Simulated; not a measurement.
## RbAu: the effect of functional

The system is RbAu.

```
CELL_PARAMETERS angstrom
4.12514 0.00000 0.00000
0.00000 4.12514 0.00000
0.00000 0.00000 4.12514
ATOMIC_POSITIONS crystal
Au 0.00000 0.00000 0.00000
Rb 0.50000 0.50000 0.50000
```

The cell isn't the ideal one: volume scaled by 1.02.

Alike in all runs:

* Program: an electronic-structure code
* Task: single point
* Potentials or basis: built-in PAW
* k mesh: 7 × 7 × 7
* Occupations: fermi-dirac, width 0.05 eV
* Spin: no spin polarisation

| functional | cutoff | gap on the mesh (eV) | pressure (GPa) |
| --- | --- | --- | --- |
| LDA | 420 eV (not typed: the program's choice for these potentials) | 1.04 | -2.5 |
| PBEsol | 420 eV (not typed: the program's choice for these potentials) | ? | ? |
| r2SCAN | 500 eV (not typed: the program's choice for these potentials) | 1.38 | -0.3 |

What does the run with functional PBEsol give?

gap on the mesh 1.06 eV; pressure -1.0 GPa.

Caveats: odd divisions of the mesh miss points on the zone boundary, where band edges often lie, so the gap on the mesh can be too wide; spin-orbit coupling is left out, which moves the levels of the heavy elements; the PAW data sets come from PBE, with cores solved anew for the run's functional, which leaves a small shift of forces and pressure.

A k mesh can miss the band edges.

Runs at the PBE level aren't shown here.

Wall-clock times with 2 atoms in the input: PBEsol single point, 0.96 s; LDA single point, 1.2 s; r2SCAN single point, 2.2 s. They ran on 2 threads of Intel Xeon Platinum 8259CL (Skylake/Cascade Lake). Launch command: `dft run input.yaml --threads 2 --pin off --max-ram 5632MiB --backend cpu --events-out ev --progress --plain --runs-dir out`. Each time covers all that its run computed. The hosts were shared, and the program was a development build.
